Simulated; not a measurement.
Start of a relaxation, H put at a hollow O-O site (WO2, P4_2/mnm (No. 136), (1 0 0) face):

```
CELL_PARAMETERS angstrom
2.70000 0.00000 0.00000
0.00000 4.99667 0.00000
0.00000 0.00000 28.68907
ATOMIC_POSITIONS crystal
O 0.50000 0.21955 0.29628
W 0.00000 0.00000 0.33452
O 0.50000 0.78045 0.37276
O 0.00000 0.28045 0.38336
W 0.50000 0.50000 0.42160
O 0.00000 0.71955 0.45984
O 0.50000 0.22115 0.47216
W 0.00000 0.99440 0.50813
O 0.50000 0.76895 0.54820
O 0.00000 0.24733 0.56438
W 0.50000 0.49561 0.59300
O 0.00000 0.54576 0.64111
H 0.50000 0.04576 0.60765
```

Theory: DFT PBE, scalar-relativistic, plane waves, PAW. Cutoff 420 eV; k points 11×6×1 on the computed 13-atom cell (Γ-centred); Gaussian smearing, width 0.10 eV; no spin polarisation. A dipole correction removes the field between periodic images along c.

Atoms 1, 2, 3, 4, 5, 6 (counted from 1) are held. The cell is fixed. Force threshold 0.03 eV/Å.

Question: Where does it end?

Answer: The energy falls by 1.747 eV in 11 steps, to:

```xyz
13
Lattice="2.7000 0.0000 0.0000 0.0000 4.9967 0.0000 0.0000 0.0000 28.6891" Properties=species:S:1:pos:R:3 pbc="T T T"
O     1.3500    1.0970    8.5000
W     0.0000    0.0000    9.5970
O     1.3500    3.8996   10.6941
O     0.0000    1.4013   10.9983
W     1.3500    2.4983   12.0954
O     0.0000    3.5954   13.1924
O     1.3500    1.0796   13.4789
W     0.0000    0.0099   14.5992
O     1.3500    3.9378   15.7047
O     0.0000    1.4678   15.9160
W     1.3500    2.4531   17.1238
O     0.0000    2.9693   18.3979
H     1.3500    0.8752   17.8164
```

The end is the local minimum or symmetric point that this start leads to.

Spin–orbit coupling is left out, which can shift energies with elements as heavy as these. Spin polarisation was left out, and a magnetic state may lie lower.

Cost: 1 run of about 10 core-minutes, on Intel Xeon Platinum 8259CL (Skylake/Cascade Lake) (shared hosts).